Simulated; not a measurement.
LaP₅: estimating a transition pressure

Method: DFT PBE, scalar-relativistic, plane waves, PAW. All cells share a 420 eV cutoff and Γ-centred k meshes spaced at most about 0.3 Å⁻¹ (about 0.25 or finer for metals, 2π included). No spin polarisation.

These are static total energies at zero pressure. All cells are relaxed at this level.

```tsv
form	space group	conventional cell	V (Å³/atom)	E over A (meV/atom)
A	P2_1/m (No. 11)	a = 5.596 Å, b = 9.739 Å, c = 9.843 Å, β = 105.2°	21.57	0
B	Cm (No. 8)	a = 11.246 Å, b = 3.447 Å, c = 6.754 Å, β = 119.8°	18.94	266
C	Immm (No. 71)	a = 3.792 Å, b = 5.772 Å, c = 9.831 Å	17.93	279
```

Question: Estimate the pressure at which each denser form shown overtakes A in enthalpy, neglecting compression, and say which comes first.

Answer: With H = E + PV and fixed volumes, the enthalpies cross at P = ΔE/(V_A − V) for a denser form of volume V). For B: 0.266 eV / 2.63 Å³ = 0.1011 eV/Å³ = 16 GPa. For C: 0.279 eV / 3.64 Å³ = 0.0766 eV/Å³ = 12 GPa. (1 eV/Å³ = 160.2 GPa.) C comes first. Past that, no form computed is denser than C, so the others never become lowest. The more open form is usually the softer one, so ΔV shrinks under load and the true crossing tends to lie higher; dense phases that weren't computed may step in before it.

Origin: A, reached from a cell as deposited in COD, among other starts; B and C, invented. Some structure types and database cells were kept out of the candidates from the start, so a known form may be missing.
